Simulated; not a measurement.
**GaAgS2 under changes of volume**

One of the cells (21.489 Å³/atom); the others are scaled copies at fixed shape and fractional positions:

```
Ag Ga S
1.0
     4.06645   -4.06711    0.00000
     4.06645    4.06711    0.00000
    -4.05923    0.00000    5.19723
Ag Ga S
2 2 4
Cartesian
  1.9734 3.0669 2.6300
  4.0030 -3.0669 0.0314
  1.9626 -1.0146 2.6312
  3.9923 1.0146 0.0326
  5.8726 1.1819 1.3245
  0.0916 -0.8669 3.9387
  3.8430 -1.1819 3.9232
  2.1212 0.8669 1.3400
```

The cell comes from a database or a generator and needn't be the stable form of this composition.

| Item | Value |
| --- | --- |
| Program | unnamed code |
| Functional | PBE |
| Potentials or basis | all-electron LAPW, scalar-relativistic |
| Cutoff | 295 eV (chosen from the basis error) |
| Basis error allowed | 0.001 eV/atom |
| k mesh | 5 × 5 × 5 |
| Occupations | fermi-dirac, width 0.05 eV |
| Spin | no spin polarisation |

```csv
volume (Å³/atom),energy over the lowest point (meV/atom),pressure (GPa),gap on the mesh (eV),largest force (eV/Å)
20.199,40.85,7.3,1.34,0.404
20.629,23.86,5.4,1.25,0.332
21.059,11.78,3.7,1.17,0.265
21.489,?,?,?,?
21.919,0.29,0.7,1.01,0.143
22.348,0.00,-0.5,0.94,0.089
22.778,2.84,-1.6,0.87,0.038
```

**Question.** What does the run at 21.489 Å³/atom give?

**Answer.** Energy over the lowest point 4.08 meV/atom; pressure 2.1 GPa; gap on the mesh 1.09 eV; largest force 0.202 eV/Å.

Worked out: A Birch-Murnaghan fit of order 3 (a polynomial in V^(-2/3)) to the other rows has its minimum at 22.17 Å³/atom with B0 = V·E''(V) = 63 GPa and B' = 4.8 at fixed shape and positions, which overstates the stiffness. It gives 4.08 meV/atom at 21.489 Å³/atom, against the run's 4.08, and -dE/dV = 2.1 GPa, against 2.1. A straight line through the other rows of the gap, of slope -3.91 eV per unit of ln V (its deformation potential), gives 1.09 eV, against the run's 1.09.

Energies are extrapolated to zero smearing.

Spin-orbit coupling on Ag, Ga is left out.

Run times: 7 timed runs behind this (PBE single point; inputs of 8 atoms) took 1.7 to 1.9 min of wall time each (median 1.8 min), on 4 threads of Intel Xeon at 2.7 GHz. Launch command: `dft run input.yaml --threads 4 --pin off --max-ram 12288MiB --backend cpu --events-out ev --progress --plain --runs-dir out`. The hosts were shared, and the program was a development build.
